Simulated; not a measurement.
## Calculated electric field gradients for YB3H15N

The cell is a computed structure from the Materials Project (it need not be an observed phase).

Space group Cmc2_1 (No. 36); a = 7.9300, b = 7.7891, c = 12.4202 Å.

| site | Wyckoff | site symmetry | x | y | z |
| --- | --- | --- | --- | --- | --- |
| Y | 4a | m.. | 0.5000 | 0.2185 | 0.8667 |
| B3 | 4a | m.. | 0.5000 | 0.2933 | 0.0636 |
| B5 | 8b | 1 | 0.7249 | 0.9395 | 0.8455 |
| H9 | 8b | 1 | 0.6037 | 0.7719 | 0.1305 |
| H13 | 4a | m.. | 0.5000 | 0.5932 | 0.1531 |
| H15 | 4a | m.. | 0.5000 | 0.4198 | 0.0037 |
| H17 | 8b | 1 | 0.3747 | 0.2063 | 0.0393 |
| H21 | 4a | m.. | 0.5000 | 0.3318 | 0.1577 |
| H23 | 8b | 1 | 0.6526 | 0.9975 | 0.7661 |
| H27 | 8b | 1 | 0.7093 | 0.7821 | 0.8432 |
| H31 | 8b | 1 | 0.6649 | 0.9899 | 0.9313 |
| H35 | 8b | 1 | 0.8728 | 0.9858 | 0.8418 |
| N | 4a | m.. | 0.5000 | 0.7224 | 0.1689 |

One atom of each set is listed; the run and its k-mesh use a cell of 40 atoms with edges of 5.56, 5.56, 12.42 Å.

The numbers come from a DFT calculation (r2SCAN, plane waves and PAW, scalar-relativistic, 500 eV cutoff, Γ-centred 6×6×3 k-points, Fermi–Dirac smearing 0.05 eV).

C_Q = eQV_zz/h, which is 24.18 MHz for Q = 1 b and V_zz = 10²¹ V/m²; η = (V_xx − V_yy)/V_zz. ν_Q = 3|C_Q|/[2I(2I − 1)].

¹⁰B: I = 3, Q = 84.59 mb; H-2: I = 1, Q = 2.858 mb; 14N: I = 1, Q = 20.44 mb. Q values from Pyykkö, Mol. Phys. 116, 1328 (2018).

Question: Which values are expected at the nuclei?

Answer: 

```json
{"site": "B3", "atoms": "2", "first shell": "4 H at 1.21–1.24 Å", "C_Q (MHz)": "-1.61", "η": "0.16", "ν_Q (MHz)": "0.161"}
{"site": "B5", "atoms": "4", "first shell": "4 H at 1.23 Å", "C_Q (MHz)": "0.222", "η": "0.71", "ν_Q (MHz)": "0.022"}
{"site": "H9", "atoms": "4", "first shell": "1 N at 1.03 Å", "C_Q (MHz)": "0.233", "η": "0.09", "ν_Q (MHz)": "0.350"}
{"site": "H13", "atoms": "2", "first shell": "1 N at 1.02 Å", "C_Q (MHz)": "0.226", "η": "0.09", "ν_Q (MHz)": "0.338"}
{"site": "H15", "atoms": "2", "first shell": "1 B at 1.23 Å", "C_Q (MHz)": "0.110", "η": "0.23", "ν_Q (MHz)": "0.165"}
{"site": "H17", "atoms": "4", "first shell": "1 B at 1.24 Å", "C_Q (MHz)": "0.110", "η": "0.18", "ν_Q (MHz)": "0.165"}
{"site": "H21", "atoms": "2", "first shell": "1 B at 1.21 Å", "C_Q (MHz)": "0.131", "η": "0.03", "ν_Q (MHz)": "0.196"}
{"site": "H23", "atoms": "4", "first shell": "1 B at 1.23 Å", "C_Q (MHz)": "0.120", "η": "0.16", "ν_Q (MHz)": "0.180"}
{"site": "H27", "atoms": "4", "first shell": "1 B at 1.23 Å", "C_Q (MHz)": "0.115", "η": "0.18", "ν_Q (MHz)": "0.173"}
{"site": "H31", "atoms": "4", "first shell": "1 B at 1.23 Å", "C_Q (MHz)": "0.116", "η": "0.20", "ν_Q (MHz)": "0.174"}
{"site": "H35", "atoms": "4", "first shell": "1 B at 1.23 Å", "C_Q (MHz)": "0.116", "η": "0.20", "ν_Q (MHz)": "0.174"}
{"site": "N", "atoms": "2", "first shell": "3 H at 1.02–1.03 Å; also 1 Y at 2.50 Å", "C_Q (MHz)": "-3.10", "η": "0.11", "ν_Q (MHz)": "4.65"}
```

At H15, H17, H21, H23, H27 and H31 and others V_zz points along its bond to B (within 5°) in each case. At H9 and H13 V_zz points along its bond to N (within 2°) in each case. At N V_zz stands upright on the plane through its three neighbours (within 3°).

Y has no stable isotope with a ground-state quadrupole moment in the table, so these sites are left out.

The largest force is 0.4 eV/Å, so the atoms aren't at the calculated equilibrium and relaxing them would move these values. The lattice is static: at room temperature NH₃ and BH₄ may turn and average the couplings of their hydrogen.

The run took 3.4 min of wall time (3.4 min of CPU time) and 1.6 GiB at its peak, on 1 thread of Arm Neoverse V2 (aarch64; 8 cores open to the job, memory cap 2.5 GiB, no GPU), a shared host with a load of 0.5 a core.
